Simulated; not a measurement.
**One run on CrCuSe2 (R3m): U = 1 eV on Cr d**

Level of theory: DFT, LDA+U, PAW with the program's default frozen-core files, scalar-relativistic.

Command: `dft run input.yaml --threads 2 --pin off --max-ram 6144MiB --backend cpu --events-out ev --progress --plain --runs-dir out`

```yaml
crystal:
  lattice:
    - [1.838, 1.0611697948, 6.4566666667]
    - [-1.838, 1.0611697948, 6.4566666667]
    - [0.0, -2.1223395895, 6.4566666667]
  atoms:
    - { symbol: Cr, position: [0.0, 0.0, 0.0], spin: 3.0 }
    - { symbol: Cu, position: [0.144, 0.144, 0.144] }
    - { symbol: Se, position: [0.261, 0.261, 0.261] }
    - { symbol: Se, position: [0.739, 0.739, 0.739] }
magnetization:
  spin_polarized: true
kpoints:
  mp_grid: { grid: [8, 8, 8] }
scf:
  occupations: { method: fermi_dirac, width: 0.05 }
hamiltonian:
  xc: lda
  pseudopotentials: { kind: paw }
  hubbard: { sites: [{ species: Cr, l: d, u_eff: 1 }] }
output:
  forces: true
  stress: true
  eigenvalues: true
  hubbard: { sites: [{ species: Cr, l: d }, { species: Cu, l: d }] }
  populations: true
```

Output:

```
basis.fft_grid_basis auto: the FFT boxes are laid along the combinations [[1, 0, -1], [0, 1, -1], [0, 0, 1]] of the cell's own vectors, 3.676, 3.676 and 6.797 Å long. The dense box has 25×25×48 points. Along the cell's own vectors, as sized, it would have 48×48×48, 3.69 times as many. Of the 6 symmetry operations that the crystal satisfies within crystal.symmetry.tolerance (time reversal apart; of …
Cr: projections on atomic orbitals take those of the free atom [Ne] 3s2 3p6 3d5 4s1, of charge +0.00 (hamiltonian.pseudopotentials.projection_atoms); the dataset's partial waves leave at most 7.0e-7 of an orbital's norm unspanned inside its sphere
Cu: projections on atomic orbitals take those of the free atom [Ne] 3s2 3p6 3d10 4s1, of charge +0.00 (hamiltonian.pseudopotentials.projection_atoms); the dataset's partial waves leave at most 2.0e-6 of an orbital's norm unspanned inside its sphere
Se: projections on atomic orbitals take those of the free atom [Ar] 3d10 4s2 4p4, of charge +0.00 (hamiltonian.pseudopotentials.projection_atoms); the dataset's partial waves leave at most 2.3e-6 of an orbital's norm unspanned inside its sphere
Engine: dft
Pseudopotentials: kind: paw
Pseudopotential: Cr, paw, valence charge 14, recommended cutoff 420 eV (normal), Cr.paw
Pseudopotential: Cu, paw, valence charge 19, recommended cutoff 420 eV (normal), Cu.paw
Pseudopotential: Se, paw, valence charge 16, recommended cutoff 420 eV (normal), Se.paw
Functional definition: SPW92
  exchange = slater_x
  correlation = pw_c
Crystal: 4 atoms, lattice volume = 75.560 Å³
Basis set: ecut = 420 eV, 1479 PW (Γ), FFT grids on a1−a3, a2−a3, a3
Bands: 41, of which v1, the nominal top of the filled ones, is band 33 counted from 1 (32 counted from 0)
Symmetry: 6 space group operations
Space group: R3m (ITA 160), of the structure as read, at distance tolerance 4.2e-5 Å
Magnetic group: BNS 160.65 (UNI 1295), of the structure as read, at distance tolerance 4.2e-5 Å
k-points: 65 of 512 (time reversal used)
Non-local potential: Cr, projectors of the file, l = 0: 3, l = 1: 2, l = 2: 3, l = 3: 1
Non-local potential: Cu, projectors of the file, l = 0: 3, l = 1: 2, l = 2: 3, l = 3: 1
Non-local potential: Se, projectors of the file, l = 0: 2, l = 1: 2, l = 2: 3, l = 3: 1
PAW form: soft (Blöchl's): semilocal exchange-correlation on the pseudo side does not see the compensation charge
PAW frozen core: Cr, regenerated for the run's functional, and the local potential with it (the file was generated under x = pbe(κ = 0.804, μ = 0.2195149727645171), c = pbe(β = 0.06672455060314922))
PAW frozen core: Cu, regenerated for the run's functional, and the local potential with it (the file was generated under x = pbe(κ = 0.804, μ = 0.2195149727645171), c = pbe(β = 0.06672455060314922))
PAW frozen core: Se, regenerated for the run's functional, and the local potential with it (the file was generated under x = pbe(κ = 0.804, μ = 0.2195149727645171), c = pbe(β = 0.06672455060314922))
PAW one-centre angular grid: Cr, 590 points (default); XC on 64 Gauss nodes
PAW one-centre angular grid: Cu, 590 points (default); XC on 64 Gauss nodes
PAW one-centre angular grid: Se, 590 points (default); XC on 64 Gauss nodes
Initial density: superposition of atomic densities (chi_scale 0.1, normalization cell, long waves kept (reshape's long-wave potential 0.10 eV rms))
Starting moments: Σ|m| = 3 μB on 1 of 4 sites
Initial wavefunctions: pseudopotential atomic-orbital guess
Functional: x = slater, c = lda
SCF iter   1: F=—  HF=-20647.180261 eV  |F-HF|=—  |Δ(HF+E_count)|=         —  Δρ=1.06e-1 (↑1.06e-1 ↓1.01e-1)  dr2=4.72e1  dr2_m=1.44e-1  M=2.683 μB ∫|m|=3.105 μB  β_m=1.00  ethr=3.10e-3  ⟨swp⟩=5.3  Hψ=17824  notcnv=0  defer=6
preconditioner: auto → Kerker (q_TF=auto, 2.661 Å⁻¹)  [metal: Δε(μ)=0.009 eV  Ē_g=8.077 eV  σ=0.050 eV  W_gap=0.04  n_scr=28 (ndim 8)  ℏωp=23.0 eV  f_vac=0.043  D(μ)=3.24/eV (n_scr^D=28)]
spin=Collinear: Kerker preconditioning applied to the charge; magnetization (m = ρ↑ − ρ↓) channel mixes plain (no charge-response kernel on spin).
SCF iter   2: F=—  HF=-20647.384454 eV  |F-HF|=—  |Δ(HF+E_count)|=   2.04e-1  Δρ=7.17e-2 (↑7.17e-2 ↓5.54e-2)  dr2=7.47e0  dr2_m=1.45e-1  M=2.985 μB ∫|m|=3.254 μB  β_m=1.00  ethr=3.10e-3  ⟨swp⟩=3.0  Hψ=13333  notcnv=0  defer=243
[...]
SCF iter  17: F=—  HF=-20645.507880 eV  |F-HF|=—  |Δ(HF+E_count)|=   4.21e-8  Δρ=1.33e-5 (↑1.23e-5 ↓1.33e-5)  dr2=4.08e-7  dr2_m=1.09e-8  M=3.009 μB ∫|m|=3.515 μB  β_m=0.80  ethr=3.31e-9  ⟨swp⟩=1.9  Hψ=6546  notcnv=0  defer=345
iter 18 met the thresholds in force, and the SCF goes on: an eigenvalue changes by 0.94 meV, over its tolerance of 0.50 meV (output.eigenvalues, Limitations)
SCF iter  18: F=-20645.507880 eV  HF=-20645.507880 eV  |F-HF|=5.62e-8  |Δ(HF+E_count)|=   4.18e-8  Δρ=3.44e-6 (↑3.44e-6 ↓2.33e-6)  dr2=7.64e-8  dr2_m=5.54e-10  M=3.009 μB ∫|m|=3.515 μB  β_m=0.90  ethr=1.54e-10  ⟨swp⟩=8.9  Hψ=21429  notcnv=0
SCF iter  19: F=-20645.507880 eV  HF=-20645.507880 eV  |F-HF|=1.20e-8  |Δ(HF+E_count)|=   7.75e-9  Δρ=1.27e-6 (↑1.27e-6 ↓1.13e-6)  dr2=1.44e-8  dr2_m=1.39e-10  M=3.009 μB ∫|m|=3.515 μB  ethr=1.17e-10  ⟨swp⟩=2.0  Hψ=15011  notcnv=0
SCF 1 converged in 19 iterations: F = -20645.507880 eV  dr2 = 1.44e-8
  greatest PAW one-centre occupation: 1.000 electrons in one spin orbital (limit 2), on the Cr atom at site 0 (counted from 0), in its partial waves of l = 0
SCF converged after 19 iterations
an eigenvalue changed by more than its tolerance at an iteration that met the thresholds in force, so the SCF went on 1 time: the last check found none over its tolerance
Magnetization: 3.0087 μB (34.0043 up, 30.9957 down)
Absolute magnetization: 3.5109 μB (∫|ρ↑−ρ↓|, with the PAW one-centre terms)
Spin contamination: 0.1491 ħ² per cell (⟨S²⟩ above its minimum at these occupations)
Per-site moments (μB) at R_I (Å): [(2.8928157410319044, 1.0490319610330265), (-0.024182360452001044, 0.9348446250048265), (-0.09148797975099222, 0.9348446250048265), (-0.050615455242287014, 1.046106693366998)]
Free energy (F): -20645.507880 eV
Harris-Foulkes:  -20645.507880 eV  (|F-HF|=1.20e-8)
Internal energy: -20645.504251 eV  (E = F + TS)
E sigma→0 (E₀):  -20645.506066 eV
Entropy (-TS):   -0.003629 eV (-0.907 meV/atom)
Fermi energy:    10.791207 eV
--- Per-component energies (eV) ---
  E_band       = -1422.977462
  E_kinetic    = 881.840502
  E_local      = -11452.360568  (includes V_loc(G=0)·N_el)
  E_nonlocal   = -687.339729
  E_hartree    = 5303.537429
  E_xc         = -432.542814
  E_vxc        = -487.367942  (∫ρ·V_xc dr)
  E_hubbard    = 0.611474  (on-site DFT+U / exact-exchange correction)
  E_vhub       = -1.221206  (the Hubbard potential's part of the band-sum identity)
  E_paw        = -6399.120269  (= ΣΔE_a)
  E_vpaw       = -283.596595  (= ΣTr[D̂ρ^β])
  E_aug_tail   = -0.000674  (compensation charges beyond the density's cutoff)
  E_ewald      = -7865.379111
  E_core_change = 5.249509  (= ΣΔE_core)
  E_smearing   = -0.003629  (= −TS)
  E_closure    = -0.000000  (closes the sum)
  Σ components = -20645.507880   (vs F -20645.507880, Δ=0.00e0)
--- Forces (eV/Å), atoms counted from 1 ---
  atom   1  Cr    -0.00000000    -0.00000000    -0.73474778
  atom   2  Cu    -0.00000000    -0.00000000    -0.59545752
  atom   3  Se     0.00000000     0.00000000     0.72156979
  atom   4  Se     0.00000000     0.00000000     0.60868989
  max |Σ_I F_I| component: 5.44e-5 eV/Å
--- Stress (GPa, compression-positive) ---
       -4.308517      -0.000000      -0.000000
       -0.000000      -4.308517      -0.000000
       -0.000000      -0.000000      -6.255952
  P = ⅓ Tr σ = -4.9577 GPa (-49.577 kbar)
--- Band table (eV; the first three rows and the last of 130) ---
  k-point 0 ↑: bands = ["-100.5611", "-61.5569", "-58.4977", "-58.3565", "-58.3565", "-37.4498", "-37.4498", "-37.4410", "-37.4410", "-37.4322", "-37.0504", "-37.0404", "-37.0404", "-37.0194", "-37.0194", "-33.2623", "-33.2405", "-33.2405", "-3.9502", "-2.4848", "4.0960", "6.8488", "6.8488", "7.1804", "7.8290", "7.8290", "8.3479", "8.3479", "8.8262", "8.8262", "8.8724", "10.3026", "10.8193", "10.8 …
  k-point 1 ↑: bands = ["-100.5611", "-61.5567", "-58.4977", "-58.3565", "-58.3565", "-37.4497", "-37.4496", "-37.4410", "-37.4410", "-37.4322", "-37.0503", "-37.0405", "-37.0404", "-37.0194", "-37.0192", "-33.2617", "-33.2431", "-33.2411", "-3.8068", "-2.4328", "4.2981", "6.5119", "6.8547", "7.1229", "7.5742", "7.8099", "8.3192", "8.3751", "8.7288", "8.7599", "8.8445", "10.1226", "10.5231", "10.7 …
  k-point 2 ↑: bands = ["-100.5611", "-61.5563", "-58.4977", "-58.3568", "-58.3565", "-37.4496", "-37.4491", "-37.4411", "-37.4411", "-37.4319", "-37.0501", "-37.0405", "-37.0405", "-37.0193", "-37.0188", "-33.2604", "-33.2493", "-33.2425", "-3.4210", "-2.3063", "4.8350", "5.7300", "6.5308", "6.8252", "7.3055", "7.7775", "8.2686", "8.4433", "8.5431", "8.7267", "8.7500", "9.6209", "10.1484", "10.48 …
  k-point 64 ↓: bands = ["-100.5917", "-58.5785", "-58.5147", "-58.3924", "-58.3924", "-37.4616", "-37.4616", "-37.4515", "-37.4515", "-37.4433", "-37.0713", "-37.0624", "-37.0624", "-37.0469", "-37.0469", "-30.4048", "-30.3117", "-30.3117", "-3.7252", "-2.8230", "5.5187", "6.6327", "7.1950", "7.1950", "8.2097", "8.2097", "8.3786", "9.0542", "9.0542", "10.2264", "10.2264", "12.0044", "12.0044", "1 …
Occupation matrices written to <dir>
--- Löwdin populations: 4 sites ---
  site symbol       q [e]    m [muB]
     0     Cr     13.3979     3.2418
     1     Cu     18.4458    -0.0114
     2     Se     16.3910    -0.1804
     3     Se     16.5062    -0.0756
  spilling = 0.003987 (of n_electrons = 65.000000)
--- Occupation matrices: 2 shells (run DFT+U table (all-electron-ortho-atomic); ε = 6.17e-4) ---
  Cr0 d_3D: site group C3v (3m)
  Cr0 d_3D up     Tr n = 4.0405  λ = 0.554 0.554 0.973 0.980 0.980  [2× xz 0.35 E(1.00) | z2 1.00 A1(1.00) | 2× x2-y2 0.35 E(1.00)]
  Cr0 d_3D dn     Tr n = 0.8478  λ = 0.090 0.090 0.106 0.280 0.280  [2× x2-y2 0.35 E(1.00) | z2 1.00 A1(1.00) | 2× xz 0.35 E(1.00)]
  Cu1 d_3D: site group C3v (3m)
  Cu1 d_3D up     Tr n = 4.8882  λ = 0.969 0.969 0.971 0.989 0.989  [2× xz 0.39 E(1.00) | z2 1.00 A1(1.00) | 2× x2-y2 0.39 E(1.00)]
  Cu1 d_3D dn     Tr n = 4.9110  λ = 0.961 0.982 0.982 0.993 0.993  [z2 1.00 A1(1.00) | 2× xz 0.37 E(1.00) | 2× x2-y2 0.37 E(1.00)]
  Tr n, λ and their labels are of the run-group-symmetrised matrices; stabiliser: 6 of 12 elements of G0×{1,Θ} (closed), max defect 4.2e-15 at τ = 1.3e-4
```

occupations.tsv:

```
# site	symbol	l	channel	k	occupation	cluster	real_ylm_label	real_ylm_weight	cubic_label	cubic_weight	pseudocubic_irrep	site_irrep	w_site_irrep	cell_site_irrep	w_cell_site_irrep
# projection_atom_Cr: [Ne] 3s2 3p6 3d5 4s1
# projection_atom_Cu: [Ne] 3s2 3p6 3d10 4s1
# projection_atom_Se: [Ar] 3d10 4s2 4p4
# site_irrep/w_site_irrep = the cluster's dominant irrep under the shell's site group (Mulliken, in the setting of the per-shell frame z, x; double-valued rows on a spinor block under rep=spin_orbital) and its weight, the cluster's purity; - without a site group
# cell_site_irrep/w_cell_site_irrep = the same under the site's group on the run's cell, the crystal's operations that keep its lattice, with its own per-shell comment where it differs; - as there, and where that group is no smaller or either group is refused
# basis = run DFT+U table (all-electron-ortho-atomic)
# labels = run-group-symmetrised matrices
# epsilon = 0.00061719 provisional = false under_converged = false
# stabiliser = 6/12 closed max_defect = 4.1837e-15 tolerance = 0.00013093
# site 0 Cr l=2_3D: orbit=0, site group C3v (3m), |G|=6, z=[0.000000, 0.000000, 1.000000], x=[0.866025, 0.500000, -0.000000], rep=spin
0	Cr	2_3D	up	0	0.553987	0	xz	0.3529	xz	0.3529	-	E	1.0000	-	-
0	Cr	2_3D	up	1	0.553987	0	xz	0.3529	xz	0.3529	-	E	1.0000	-	-
0	Cr	2_3D	up	2	0.973480	1	z2	1.0000	z2	1.0000	-	A1	1.0000	-	-
0	Cr	2_3D	up	3	0.979532	2	x2-y2	0.3529	x2-y2	0.3529	-	E	1.0000	-	-
0	Cr	2_3D	up	4	0.979532	2	x2-y2	0.3529	x2-y2	0.3529	-	E	1.0000	-	-
# Tr n = 4.040518
0	Cr	2_3D	dn	0	0.090219	0	x2-y2	0.3487	x2-y2	0.3487	-	E	1.0000	-	-
0	Cr	2_3D	dn	1	0.090219	0	x2-y2	0.3487	x2-y2	0.3487	-	E	1.0000	-	-
0	Cr	2_3D	dn	2	0.106420	1	z2	1.0000	z2	1.0000	-	A1	1.0000	-	-
0	Cr	2_3D	dn	3	0.280464	2	xz	0.3487	xz	0.3487	-	E	1.0000	-	-
0	Cr	2_3D	dn	4	0.280464	2	xz	0.3487	xz	0.3487	-	E	1.0000	-	-
# Tr n = 0.847787
# site 1 Cu l=2_3D: orbit=1, site group C3v (3m), |G|=6, z=[0.000000, 0.000000, 1.000000], x=[0.866025, 0.500000, -0.000000], rep=spin
1	Cu	2_3D	up	0	0.969251	0	xz	0.3925	xz	0.3925	-	E	1.0000	-	-
1	Cu	2_3D	up	1	0.969251	0	xz	0.3925	xz	0.3925	-	E	1.0000	-	-
1	Cu	2_3D	up	2	0.971120	1	z2	1.0000	z2	1.0000	-	A1	1.0000	-	-
1	Cu	2_3D	up	3	0.989284	2	x2-y2	0.3925	x2-y2	0.3925	-	E	1.0000	-	-
1	Cu	2_3D	up	4	0.989284	2	x2-y2	0.3925	x2-y2	0.3925	-	E	1.0000	-	-
# Tr n = 4.888189
1	Cu	2_3D	dn	0	0.961055	0	z2	1.0000	z2	1.0000	-	A1	1.0000	-	-
1	Cu	2_3D	dn	1	0.982054	1	xz	0.3667	xz	0.3667	-	E	1.0000	-	-
1	Cu	2_3D	dn	2	0.982054	1	xz	0.3667	xz	0.3667	-	E	1.0000	-	-
1	Cu	2_3D	dn	3	0.992932	2	x2-y2	0.3667	x2-y2	0.3667	-	E	1.0000	-	-
1	Cu	2_3D	dn	4	0.992932	2	x2-y2	0.3667	x2-y2	0.3667	-	E	1.0000	-	-
# Tr n = 4.911026
```

populations.tsv:

```
# site	symbol	l	j	q_up	q_dn
# orbitals = lowdin
# n_electrons = 65.000000
# spilling = 0.003987
# projection_atom_Cr: [Ne] 3s2 3p6 3d5 4s1
# projection_atom_Cu: [Ne] 3s2 3p6 3d10 4s1
# projection_atom_Se: [Ar] 3d10 4s2 4p4
0	Cr	0_3S	-	0.997283	0.997600
0	Cr	0_4S	-	0.284420	0.236055
0	Cr	1_3P	-	2.998239	2.998413
0	Cr	2_3D	-	4.039909	0.846003
1	Cu	0_3S	-	0.998675	0.998640
1	Cu	0_4S	-	0.328881	0.317588
1	Cu	1_3P	-	2.999355	2.999427
1	Cu	2_3D	-	4.890303	4.912964
2	Se	0_4S	-	0.893763	0.891715
2	Se	1_4P	-	2.211565	2.394028
2	Se	2_3D	-	4.999956	4.999925
3	Se	0_4S	-	0.902710	0.894949
3	Se	1_4P	-	2.312632	2.396001
3	Se	2_3D	-	4.999945	4.999920
```

Site moments (μB): Cr1 2.89, Cu2 -0.02, Se3 -0.09, Se4 -0.05. Cell moment 3.01 μB.

The magnetic group in the log treats spin as a scalar label, without spin–orbit coupling.

The PAW files were made with PBE; the program remakes their cores once for the run's functional and then keeps them frozen. The magnetic state is the one that this cell and start allow. It needn't be the compound's measured order, which may need a larger cell or be absent.

It took 48 s on 2 threads of Arm Neoverse V1, on a shared host, peak memory 0.65 GiB.
